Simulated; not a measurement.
LaRu2:

```
La Ru
1.0
     0.00000    3.85500    3.85500
     3.85500    0.00000    3.85500
     3.85500    3.85500    0.00000
La Ru
2 4
Direct
  0.75000 0.75000 0.75000
  0.50000 0.50000 0.50000
  0.12500 0.62500 0.12500
  0.12500 0.12500 0.62500
  0.62500 0.12500 0.12500
  0.12500 0.12500 0.12500
```

- Program: an electronic-structure code
- Task: single point
- Functional: PBE
- Potentials or basis: built-in PAW
- Cutoff: 420 eV (not typed: the program's choice for these potentials)
- k mesh: 6 × 6 × 6
- Occupations: fermi-dirac, width 0.05 eV
- Spin: no spin polarisation

On this cell: pressure 0.2 GPa; largest force zero by symmetry; band gap on the k mesh none (metal or under the smearing width).

The same run follows on a disturbed copy (atoms moved at random, drawn with an rms of 0.05 Å):

```
La Ru
1.0
     0.00000    3.85500    3.85500
     3.85500    0.00000    3.85500
     3.85500    3.85500    0.00000
La Ru
2 4
Direct
  0.73198 0.74620 0.76001
  0.50072 0.50153 0.49994
  0.14083 0.61666 0.12723
  0.12375 0.14175 0.60995
  0.63105 0.12823 0.12452
  0.13093 0.12484 0.12379
```

Q: What does the disturbed cell give?

A: The energy (extrapolated to zero smearing) moves by +12.1 meV/atom; pressure 0.6 GPa; largest force 0.697 eV/Å; band gap on the k mesh none (metal or under the smearing width).

Forces in eV/Å, atoms in the order of the input:
```
La  -0.016  0.223  0.660
La   0.093  0.018  0.015
Ru   0.347 -0.478 -0.051
Ru   0.093  0.201 -0.386
Ru  -0.414  0.324  0.153
Ru  -0.102 -0.288 -0.391
```

Stress tensor (GPa, compression positive):
```
 0.78  0.06  0.06
 0.06  0.51 -0.07
 0.06 -0.07  0.62
```

Cost: of two timed runs behind this (PBE single point; inputs of 6 atoms), the shorter took 1.2 s of wall time and the longer 8.8 s, on 2 threads of AMD EPYC 9B45 (Zen 5). Launch command: `dft run input.yaml --threads 2 --pin off --max-ram 5120MiB --backend cpu --events-out ev --progress --plain --runs-dir out`. The hosts were shared, and the program was a development build.
